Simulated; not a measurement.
Structure: a 4-atom cell of CH (P-3m1) from a materials database, at its r2SCAN+rVV10 minimum. The symmetry is P-3m1 (No. 164, trigonal); a = 2.525 Å, c = 4.620 Å in the conventional setting, 6.38 Å³ an atom. H is surrounded by 1 C at 1.10 Å; C is surrounded by 1 H at 1.10 Å and 3 C at 1.53 Å.

```cif
data_structure
_symmetry_space_group_name_H-M 'P-3m1'
_symmetry_Int_Tables_number 164
_cell_length_a 2.5247
_cell_length_b 2.5247
_cell_length_c 4.6196
_cell_angle_alpha 90.000
_cell_angle_beta 90.000
_cell_angle_gamma 120.000
_cell_volume 25.50
loop_
_atom_site_label
_atom_site_type_symbol
_atom_site_symmetry_multiplicity
_atom_site_Wyckoff_symbol
_atom_site_fract_x
_atom_site_fract_y
_atom_site_fract_z
_atom_site_occupancy
H1 H 2 d 0.33333 0.66667 0.78893 1
C1 C 2 d 0.33333 0.66667 0.54974 1
```

3 runs of the program on this cell differ in the functional (and in the settings that go with it). Levels are in eV from each run's valence top; v1 is the last filled band, c1 the first empty one.

Run A, mean stress +0.5 GPa (compression positive):
```tsv
point	v2	v1	c1	c2
Γ	0.00	0.00	8.18	9.50
M	-3.50	-3.39	7.06	8.09
K	-4.28	-4.28	9.26	9.26
```

Run B, mean stress -2.4 GPa (compression positive):
```tsv
point	v2	v1	c1	c2
Γ	-0.01	-0.01	7.41	8.95
M	-3.21	-3.19	6.45	7.42
K	-3.93	-3.93	8.57	8.63
```

Run C, mean stress -0.8 GPa (compression positive):
```tsv
point	v2	v1	c1	c2
Γ	0.00	0.00	9.03	10.72
M	-3.60	-3.50	7.98	8.97
K	-4.40	-4.40	10.21	10.21
```

Problem. Match the runs to LDA, r2SCAN, HSE06.

Solution. A is r2SCAN, B is LDA, C is HSE06. In order of the gap: LDA 3.38, r2SCAN 3.91, HSE06 4.82 eV.

The values are computed, spin-unpolarised, and not measurements.

The program warns that its thresholds are loose for a hybrid's stress.

The meshes of the hybrids are coarse, so their gaps aren't converged to the digits shown.

Time and hardware: 6 timed runs behind this (inputs of 4 atoms) took 1.9 to 47 s of wall time each (median 8.3 s), on 2 threads of Arm Neoverse N1. Of these: LDA single point, 1.9 s; r2SCAN single point, 4 s; r2SCAN+rVV10 relaxation, 17 s; HSE06 single point, 47 s. Launch command: `dft run input.yaml --threads 2 --pin off --max-ram 2211MiB --backend cpu --events-out ev --progress --plain --runs-dir out`. The times give a sense of scale, and aren't a controlled comparison. The hosts were shared, and the program was a development build.
